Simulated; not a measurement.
Input and command of a calculation (plane waves; scalar-relativistic PAW potentials unless the input names others):

```yaml
crystal:
  lattice:
    - [0.0, 2.1355394912, 2.2015871043]
    - [2.1355394912, 0.0, 2.2015871043]
    - [2.1355394912, 2.1355394912, 0.0]
  atoms:
    - { symbol: Al, position: [0.0, 0.0, 0.0] }
    - { symbol: "N", position: [0.75, 0.75, 0.75] }
basis:
  ecutwfc: "520 ev"
kpoints:
  mp_grid: { grid: [10, 10, 10] }
hamiltonian:
  xc: pbe
scf:
  occupations: { method: gaussian, width: 0.05 }
  max_iter: 100
output:
  forces: true
  eigenvalues: true
  stress: true
```

```bash
dft run input.yaml --threads 2 --pin off --max-ram 5120MiB --backend cpu --events-out ev --progress --plain --runs-dir out
```

What will the program do with this input?

The program refuses it, because of a cutoff in the wrong unit (basis.ecutwfc: 420 → "520 ev"). With the sound run's settings it is accepted.

Abridged log:
```
Error: YAML parse error: error: line 10 column 12: unknown unit factor `ev` — a unit is read by its exact case: `eV` is a unit here, `ev` is not
  --> <input>:10:12
   |
 8 |     - { symbol: "N", position: [0.75, 0.75, 0.75] }
 9 | basis:
10 |   ecutwfc: "520 ev"
   |            ^ unknown unit factor `ev` — a unit is read by its exact case: `eV` is a unit here, `ev` is not
11 | kpoints:
12 |   mp_grid: { grid: [10, 10, 10] }
   |
```